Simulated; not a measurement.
A 14-atom cell of Mg2PbO4 (Pbam) from a materials database was put through the program (plane waves). The cell was relaxed beforehand with r2SCAN.

The cell given to it:
```cif
data_structure
_symmetry_space_group_name_H-M 'P 1'
_symmetry_Int_Tables_number 1
_cell_length_a 5.2135
_cell_length_b 10.1580
_cell_length_c 3.1632
_cell_angle_alpha 90.000
_cell_angle_beta 90.000
_cell_angle_gamma 90.000
_cell_volume 167.52
loop_
_atom_site_label
_atom_site_type_symbol
_atom_site_fract_x
_atom_site_fract_y
_atom_site_fract_z
_atom_site_occupancy
Mg1 Mg 0.02064 0.28470 0.00000 1
Mg2 Mg 0.47936 0.78470 0.00000 1
Mg3 Mg 0.52064 0.21530 0.00000 1
Mg4 Mg 0.97936 0.71530 0.00000 1
Pb1 Pb 0.00000 0.00000 0.50000 1
Pb2 Pb 0.50000 0.50000 0.50000 1
O1 O 0.22843 0.82187 0.50000 1
O2 O 0.21312 0.09759 0.00000 1
O3 O 0.28688 0.59759 0.00000 1
O4 O 0.27157 0.32187 0.50000 1
O5 O 0.72843 0.67813 0.50000 1
O6 O 0.71312 0.40241 0.00000 1
O7 O 0.78688 0.90241 0.00000 1
O8 O 0.77157 0.17813 0.50000 1
```

Output, abridged:
```
scf.n_extra_bands = 14 over 116 filled bands (N_el = 116.0): the run solves 130 bands
Crystal: 14 atoms, lattice volume = 167.521 Å³
Basis set: ecut = 420 eV, 3263 PW (Γ)
Bands: 130, of which v1, the nominal top of the filled ones, is band 116 counted from 1 (115 counted from 0)
Symmetry: 8 space group operations + 8 with time reversal
Magnetic group: BNS 55.354 (UNI 452)
k-points: 60 of 192
preconditioner: auto → Resta (q_TF=auto, 2.566 Å⁻¹)  ε∞=4.4  [insulator: Δε(μ)=1.809 eV  ℏωp=26.3 eV]
NSCF: frozen V_eff on 8 k-points
SCF converged after 10 iterations
Free energy (F): -36130.398671 eV
Fermi energy:    7.700795 eV
--- Per-component energies (eV) ---
  E_band       = -1325.581498
  E_kinetic    = 2305.706740
  E_local      = -10707.348085
  E_nonlocal   = 1477.384538
  E_hartree    = 3936.932378
  E_xc         = -1147.111538
  E_vxc        = -1169.061878
  E_paw        = -23349.655899
  E_vpaw       = -1106.157147
  E_ewald      = -8646.326438
--- Forces (eV/Å), atoms counted from 1 ---
  atom   1  Mg      0.00800      0.03475      0.00000
  atom   2  Mg    -0.00800      0.03475      0.00000
  atom   3  Mg      0.00800    -0.03475      0.00000
  atom   4  Mg    -0.00800    -0.03475      0.00000
  atom   5  Pb      0.00000      0.00000      0.00000
  atom   6  Pb      0.00000      0.00000      0.00000
  atom   7  O       0.10562    -0.14593      0.00000
  atom   8  O       0.21915      0.09934      0.00000
  atom   9  O     -0.21915      0.09934      0.00000
  atom  10  O     -0.10562    -0.14593      0.00000
  atom  11  O       0.10562      0.14593      0.00000
  atom  12  O       0.21915    -0.09934      0.00000
  atom  13  O     -0.21915    -0.09934      0.00000
  atom  14  O     -0.10562      0.14593      0.00000
--- Stress (GPa, compression-positive) ---
        5.219009       0.000000       0.000000
        0.000000       5.225052       0.000000
        0.000000       0.000000       5.394218
  P = ⅓ Tr σ = 5.2794 GPa (52.794 kbar)
--- Band table (eV; the first three rows and the last of 60) ---
  k-point 0: bands = […, 7.1619, 7.1619, 7.2500, 7.2500, 7.3936, 7.3936, 7.4386, 7.4386, 9.0878, 9.0878, 11.0139, 11.0139, 13.3301, 13.3301, …]
  k-point 1: bands = […, 7.0744, 7.0744, 7.2100, 7.2100, 7.2247, 7.2247, 7.3612, 7.3612, 9.7817, 9.7817, 11.0747, 11.0747, 13.7995, 13.7995, …]
  k-point 2: bands = […, 7.0221, 7.0221, 7.0707, 7.0707, 7.1960, 7.1960, 7.2432, 7.2432, 10.8895, 10.8895, 11.1220, 11.1220, 14.4196, 14.4196, …]
  k-point 59: bands = […, 6.8007, 6.8007, 6.8007, 6.8007, 7.0291, 7.0291, 7.0291, 7.0291, 11.3782, 11.3782, 11.3782, 11.3782, 14.4254, 14.4254, …]
```

**Question.** Write the input file that gave this output, leaving the band path aside.

**Answer.**
```yaml
crystal:
  # lattice and atoms as above
kpoints:
  mp_grid: { grid: [6, 4, 8] }
hamiltonian:
  xc: pbe
scf:
  occupations: { method: fixed }
  n_extra_bands: 14
magnetization:
  noncollinear: true
  spin_orbit: true
output:
  forces: true
  stress: true
  eigenvalues: true
```
There is no exchange loop, so no exact exchange. The compression on the r2SCAN cell fits PBE, which tends to larger cells. Each band holds one electron and the count is doubled, so the run is non-collinear with spin-orbit coupling. A single point prints forces and stress when the output block asks for them. Close relatives of this functional can't be ruled out from these lines alone. Keys that only write grids to files are left aside. Not every key shows in the log; this is the file that was used, less any keys that only write grids.

Wall time 16 s on 1 × NVIDIA H100 80GB HBM3 with 2 threads of AMD EPYC 7R13 Processor (Zen 3) (shared host), load about 1.7 per core; peak host memory 2.2 GiB.

Calculated for a static, non-magnetic cell.
